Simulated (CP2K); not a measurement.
## NbB2 under changes of volume

One of the cells (9.089 Å³/atom); the others are scaled copies at fixed shape and fractional positions:

```
Nb B
1.0
     3.08600    0.00000    0.00000
    -1.54300    2.67255    0.00000
     0.00000    0.00000    3.30600
Nb B
1 2
Direct
  0.00000 0.00000 0.00000
  0.66667 0.33333 0.50000
  0.33333 0.66667 0.50000
```

* Program: CP2K 2026.2
* Functional: PBEsol
* Potentials or basis: POTENTIAL_UZH Nb GTH-PBE-q13, B GTH-PBE-q3; TZVP-MOLOPT-PBE-GTH basis
* Density cutoff: 6123 eV
* k mesh: 10 × 10 × 8
* Occupations: fermi-dirac, width 0.05 eV
* Spin: no spin polarisation

```csv
volume (Å³/atom),energy over the lowest point (meV/atom),pressure (GPa)
8.543,47.74,25.3
8.725,23.66,17.3
8.907,?,?
9.089,0.56,3.5
9.271,0.00,-2.4
9.452,5.88,-7.8
9.634,17.59,-12.7
```

Problem. What does the run at 8.907 Å³/atom give?

Solution. Energy over the lowest point 8.20 meV/atom; pressure 10.1 GPa.

Worked out: A Birch-Murnaghan fit of order 3 (a polynomial in V^(-2/3)) to the other rows has its minimum at 9.19 Å³/atom with B0 = V·E''(V) = 298 GPa and B' = 3.9 at fixed shape and positions, which overstates the stiffness. It gives 8.20 meV/atom at 8.907 Å³/atom, against the run's 8.20, and -dE/dV = 10.1 GPa, against 10.1.

Energies are extrapolated to zero smearing.

Caveats: the potentials were made for another functional, which shifts forces and pressure; the basis of atomic orbitals isn't converged, which shifts pressures, moduli and gaps.

Run times: 7 timed runs behind this (PBEsol single point; inputs of 3 atoms) needed 81 s to 1.9 min of wall time each (median 1.7 min), on one thread of Intel Xeon 6975P-C (Granite Rapids). Launch command: `OMP_NUM_THREADS=1 cp2k.psmp -i nbb2_eos.inp -o nbb2_eos.out`. The hosts were shared with other jobs, which can slow a run.
